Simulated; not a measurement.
# TiPbO3: the cost of one run

Computed with the Python package of the program. Level of theory: DFT PBE, plane waves, PAW.


## 1. Starting point

Symmetry: Pm-3m, No. 221, cubic system. Conventional cell: a = 3.964 Å, b = 3.964 Å, c = 3.964 Å, α = 90.00°, β = 90.00°, γ = 90.00°. Ti (site symmetry m-3m) is surrounded by 6 O at 1.98 Å. Pb (site symmetry m-3m) has 12 O at 2.80 Å as nearest neighbours. Around O (site symmetry 4/mmm) lie 2 Ti at 1.98 Å and 4 Pb at 2.80 Å.

The script holds or builds the structure itself.

## 2. Script

tipbo3_compress.py

```python
'''Cell of TiPbO3 under pressure.'''

import warnings

import dft as az
import numpy as np

params = {
    'occupations': 'Marzari-Vanderbilt',
}

def edges_and_angles(cell):
    cell = np.asarray(cell)
    a, b, c = np.linalg.norm(cell, axis=1)
    cosines = cell[1] @ cell[2] / (b * c), cell[0] @ cell[2] / (a * c), cell[0] @ cell[1] / (a * b)
    return (a, b, c, *np.degrees(np.arccos(cosines)))

warnings.simplefilter('ignore', az.DeckWarning)

vectors = np.array([
    [3.9639, 0.0, 0.0],
    [0.0, 3.9639, 0.0],
    [0.0, 0.0, 3.9639],
])
structure = (
    az.Lattice.of(vectors)
    .atom('Ti', (0.5, 0.5, 0.5))
    .atom('Pb', (0.0, 0.0, 0.0))
    .atom('O', (0.0, 0.5, 0.5))
    .atom('O', (0.5, 0.0, 0.5))
    .atom('O', (0.5, 0.5, 0.0))
)

calculation = structure.calculation()
calculation = calculation.kpoints(6).basis(34 * az.Ry)
calculation = calculation.occupations(params['occupations'])

# H = F + PV, with 1 GPa A^3 = 1/160.21766 eV
rows = []
for pressure in [0, 5, 10, 20]:
    result = calculation.relax(cell=True, pressure=pressure, force_tolerance=0.05).run(threads=1, backend='cpu')
    cell = result.lattice.cell_ang
    n_atoms = len(result.lattice.sites)
    volume = abs(np.linalg.det(cell)) / n_atoms
    enthalpy = result.report['free_energy_ev'] / n_atoms + pressure * volume / 160.21766
    rows.append((pressure, volume, enthalpy, *edges_and_angles(cell)))
    print(f'{pressure} GPa done: {volume:.4f} A^3/atom')

print(' P (GPa)  V (A^3/atom)  H (eV/atom)     a       b       c')
for row in rows:
    print('{:8.1f} {:12.4f} {:14.5f} {:7.4f} {:7.4f} {:7.4f}'.format(*row[:6]))
p, v = np.array([row[0] for row in rows], float), np.array([row[1] for row in rows])
print('mean bulk modulus between rows (GPa):', np.round(-np.diff(p) / np.diff(np.log(v)), 1))
```

## 3. Launch

Command:

```bash
$ python tipbo3_compress.py
```

What time and memory should one allow on 1 thread of Arm Neoverse V1, shared host?

About 46 s, with a peak of 0.46 GiB.
